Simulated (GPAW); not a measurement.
## HfPbO3 in GPAW: convergence with plane-wave cutoff (eV)

Crystal: HfPbO3.

```
CELL_PARAMETERS angstrom
4.15548 0.00000 0.00000
0.00000 4.15548 0.00000
0.00000 0.00000 4.15548
ATOMIC_POSITIONS crystal
Pb 0.00000 0.00000 0.00000
Hf 0.50000 0.50000 0.50000
O 0.50000 0.50000 0.00000
O 0.50000 0.00000 0.50000
O 0.00000 0.50000 0.50000
```

The cell comes from a database or a generator and needn't be the stable form of this composition.

| Property | Result |
| --- | --- |
| Program | GPAW 26.7.0 |
| Task | convergence study |
| Functional | LDA |
| Potentials or basis | the program's PAW data sets (release 1.2.1) made for this functional |
| Cutoff | 300 eV |
| Basis | pw |
| k mesh | 5 × 5 × 5 |
| Occupations | fermi-dirac, width 0.05 eV |
| Spin | no spin polarisation |

These are the settings of the first run; the series varies plane-wave cutoff (eV), with any setting tied to it.

Hardware: 1 thread of AMD EPYC 7B13 (Zen 3), on a shared host.

```csv
plane-wave cutoff (eV),"energy less the tightest run, at zero smearing (meV/atom)",pressure (GPa),gap on the mesh (eV),SCF cycles,CPU time (s),peak memory (GiB)
300,4425.91,-133.11,2.528,10,8.1,0.15
350,2285.16,-88.90,2.746,10,8.4,0.15
400,1156.19,-57.32,2.763,10,8,0.15
500,262.35,-23.97,2.797,10,13,0.17
600,52.53,-13.01,2.811,10,13,0.18
700,8.61,-9.86,2.812,10,19,0.2
800,1.51,-9.13,2.812,10,19,0.21
1000,0.56,-9.03,2.812,10,22,0.25
1200,0.00,-9.03,2.812,10,37,0.29
```

Against the tightest run, the energy stays within 1 meV/atom from 1000 on; the pressure stays within 0.1 GPa from 1000 on; the gap on the mesh stays within 0.01 eV from 600 on. The tightest run that finished is the yardstick and may itself not be fully converged.

Caveat, for the tightest run too: spin-orbit coupling is left out, which as a rule narrows the gap of such compounds by several tenths of an eV; an odd mesh through Γ misses points on the zone boundary, where band edges often lie.
